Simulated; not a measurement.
Calculated electrostatic potentials at the B nuclei for CdB₂O₄

Cell: a Materials Project structure (computed, not necessarily an observed phase), atoms as given.

Space group R3c:H (No. 161); a = 11.6617, c = 11.8234 Å, γ = 120.00°.

```
site  Wyckoff  site symmetry       x       y       z
  Cd      18b              1  0.6881  0.6729  0.5035
  B7      18b              1  0.7122  0.4732  0.2913
  B8      18b              1  0.8676  0.8903  0.6972
 O19      18b              1  0.4678  0.7567  0.6241
 O20      18b              1  0.7634  0.6034  0.2937
 O21      18b              1  0.8745  0.5910  0.5232
 O24      18b              1  0.8934  0.8723  0.1977
```

One atom of each set is listed; the run and its k-mesh use a cell of 42 atoms with edges of 7.80, 7.80, 7.80 Å.

Computed with an electronic-structure code: DFT, PBE, plane waves and PAW, scalar-relativistic, 420 eV cutoff, Γ-centred 3×3×3 k-points, Fermi–Dirac smearing 0.02 eV.

The potential at a nucleus is that of all electrons and the other nuclei. A higher potential binds the core electrons more strongly, so differences between sites of one element are the initial-state part of core-level shifts.

(1) Rank the B sites by the potential at the nucleus, lowest first, and give each against the lowest.
A. B7: 3 O at 1.32–1.42 Å
B. B8: 3 O at 1.33–1.41 Å

## Answers

(1) A (0.00 V), B (0.20 V).

The largest force is 0.4 eV/Å, so the atoms aren't at the calculated equilibrium and relaxing them would move these values.

The run behind this (42 atoms in its input) took 1.7 min on one thread of Arm Neoverse V2, with a peak memory of 1 GiB. Command: `dft run input.yaml --threads 1 --pin off --max-ram 2560MiB --backend cpu --events-out ev --progress --plain --runs-dir out`. The host was shared with other jobs. The program was a development build.
